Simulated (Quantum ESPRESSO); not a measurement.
## Equation of state of Au2Bi under LDA

```
CELL_PARAMETERS angstrom
0.00000 3.97100 3.97100
3.97100 0.00000 3.97100
3.97100 3.97100 0.00000
ATOMIC_POSITIONS crystal
Bi 0.75000 0.75000 0.75000
Bi 0.50000 0.50000 0.50000
Au 0.12500 0.62500 0.12500
Au 0.12500 0.12500 0.62500
Au 0.62500 0.12500 0.12500
Au 0.12500 0.12500 0.12500
```

The cell was scaled at fixed shape and fractions and run with Quantum ESPRESSO, PseudoDojo 0.4.1 SR LDA standard, cutoff 952 eV; LDA, k mesh 6 × 6 × 6 on the cell of 6 atoms, fermi-dirac occupations of 0.05 eV, no spin polarisation, no spin-orbit coupling. Energies are those that the program minimises, any entropy of the smearing included. For a metal such a mesh isn't converged to the digits shown.

```csv
V (Å³/atom),energy over the lowest row (meV/atom)
19.6203,12.01
20.0378,2.03
20.4552,0.00
20.8727,4.97
21.2901,?
21.7076,32.57
22.1251,53.78
```

**Question.** Fit the third-order Birch-Murnaghan form, give V0, B0 and B′, and predict the energy left open.

**Answer.** With y = (V0/V)^(2/3), E = E0 + (9 V0 B0/16) [(y - 1)³ B′ + (y - 1)² (6 - 4y)]. Least squares through the rows shown give V0 = 20.3596 Å³/atom, E0 = -0.18 meV, B0 = 134.6 GPa (1 eV/Å³ = 160.218 GPa) and B′ = 5.34, with a largest miss of 0.01 meV. At V = 21.2901 the form with these constants gives 16.07 meV; the run gave 16.08 meV an atom.

Cost: the LDA equation of state behind this (6 atoms in its input) needed 7.9 min (wall time) on 2 MPI ranks of Arm Neoverse V2. The command was `OMP_NUM_THREADS=1 mpirun -n 2 pw.x -nk 2 -in pw.in > pw.out`. The host was shared, so the time is rough. The version of Quantum ESPRESSO was 7.5.
